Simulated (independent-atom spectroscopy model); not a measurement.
**Electron backscattering and penetration of Ca₂CuBr₂O₂**

Material: Ca₂CuBr₂O₂, density 4.299 g/cm³ (from a cell in the Crystallography Open Database). Simulated by single-scattering Monte Carlo in a thick homogeneous target (6000 tracks per energy, so values carry statistical noise): Dirac partial-wave elastic cross sections of free atoms and continuous slowing down by the Joy-Luo formula, without straggling or secondary electrons. Tracks are followed down to 3 % of the beam energy or 100 eV, whichever is larger.

Input settings:

```yaml
task: "sem"
elements: ["Ca", "Cu", "Br", "O"]
counts: [2, 1, 2, 2]
density: 4.299   # g/cm^3
beam_energy: [3, 20, 50]   # keV
tilt: 45   # deg
```

Beam tilt 45° from the normal.

```csv
beam (keV),backscatter coefficient,mean exit energy / beam energy,depth holding 99 % of tracks (nm),median deposition depth (nm),radius holding 90 % of exits (nm)
3,0.37,0.70,93,25,57
20,0.40,0.73,1900,560,1200
50,0.40,0.72,9400,2700,6000
```

Run: 1.5 s of CPU time on 1 thread of Intel(R) Xeon(R) Processor @ 2.60GHz (shared host), peak memory 0.87 GiB.
